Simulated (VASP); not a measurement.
HfS:

```
Hf S
1.0
     3.38520    0.00000    0.00000
    -1.69260    2.93167    0.00000
     0.00000    0.00000    3.42924
Hf S
1 1
Direct
  0.00000 0.00000 0.00000
  0.66667 0.33333 0.50000
```

The cell comes from a database or a generator and needn't be the stable form of this composition.

| Quantity | Value |
| --- | --- |
| Program | VASP 6.6.1 |
| Task | relaxation of cell and atoms |
| Functional | PBEsol |
| Potentials or basis | VASP PAW PBE potentials, release 64 (Hf_pv, S) |
| Cutoff | 600 eV |
| k mesh | 8 × 8 × 7 |
| Occupations | fermi-dirac, width 0.15 eV |
| Spin | no spin polarisation |

At the start: pressure -3.9 GPa; volume 17.02 Å³/atom.

How do energy, volume and symmetry change on relaxing?

Over 16 steps the energy falls by 5.2 meV/atom and the volume is 16.60 Å³/atom (-2.4 %); space group P-6m2 (No. 187, to 0.05 Å).

The path:
```
step  energy change (eV)  largest force (eV/Å)  pressure (GPa)  volume (Å³)
   1              0.0000                0.0000           -3.92        34.03
   2              0.0139                0.0000            6.70        32.02
   3             -0.0103                0.0000           -0.08        33.22
   4             -0.0103                0.0000            0.04        33.20
   5             -0.0103                0.0000           -0.06        33.22
   6             -0.0103                0.0000           -0.06        33.22
   7             -0.0103                0.0000            0.02        33.20
   8             -0.0103                0.0000            0.00        33.21
   9             -0.0103                0.0000            0.00        33.21
  10             -0.0103                0.0000           -0.04        33.22
  11             -0.0103                0.0000           -0.02        33.21
  12             -0.0103                0.0000           -0.02        33.21
  13             -0.0103                0.0000           -0.01        33.21
  14             -0.0103                0.0000            0.01        33.21
  15             -0.0103                0.0000            0.01        33.21
  16             -0.0103                0.0000            0.00        33.21
```

Final structure:
```
Hf S
1.0
     3.35745    0.00000    0.00000
    -1.67873    2.90764    0.00000
     0.00000    0.00000    3.40185
Hf S
1 1
Direct
  0.00000 0.00000 0.00000
  0.66667 0.33333 0.50000
```

Caveat: the PAW data sets were made with another functional, which shifts forces and pressure a little.

Time and hardware: the PBEsol cell relaxation behind this (2 atoms in its input) took 79 s of wall time on one MPI rank of AMD EPYC 9R45 (Zen 5). Command: `mpirun -np 1 vasp_std > vasp.out`. The host was shared, so the time is rough.
